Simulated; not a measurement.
Input of a run:

File input.yaml:

```yaml
crystal:
  lattice:
    - [-2.2013804915, 2.2236166581, 5.0517630417]
    - [2.2013804915, -2.2236166581, 5.0517630417]
    - [2.2013804915, 2.2236166581, -5.0517630417]
  atoms:
    - { symbol: Ir, position: [0.23877015, 0.23877015, 0.0] }
    - { symbol: La, position: [0.57852601, 0.57852601, 0.0] }
    - { symbol: Ge, position: [0.00048547, 0.00048547, 0.0] }
    - { symbol: Ge, position: [0.84262793, 0.34262793, 0.5] }
    - { symbol: Ge, position: [0.34262793, 0.84262793, 0.5] }
hamiltonian:
  xc: pbe
  pseudopotentials: { kind: paw }
kpoints:
  mp_grid: { grid: [6, 6, 6] }
scf:
  occupations: { method: fermi_dirac, width: 0.05 }
output:
  forces: true
  stress: true
  eigenvalues: true
  write_density: true
  write_potential: true
  elf: true
  volumetric_format: npy
```

Potentials or basis: built-in PAW.

The run is started by

```sh
$ dft run input.yaml --threads 2 --pin off --max-ram 5632MiB --backend cpu --events-out ev --progress --plain --runs-dir out
```

Question: What does it give for the pressure?

Answer: 3.4 GPa.

Question: What does it give for the largest force?

Answer: 0.191 eV/Å.

Question: Estimate the band gap on the k mesh.

Answer: None (metal or under the smearing width).

Forces in eV/Å, atoms in the order of the input:
```
Ir   0.000  0.000 -0.191
La   0.000  0.000  0.047
Ge   0.000  0.000  0.029
Ge   0.000  0.000  0.004
Ge   0.000  0.000  0.111
```

The run has no spin-orbit coupling, so splittings on Ir, La are missing.

Timing: the PBE single point behind this (5 atoms in its input) needed 13 s on 2 threads of Intel Xeon at 2.7 GHz, with a peak memory of 0.51 GiB. The host was shared with other jobs. The program was a development build.
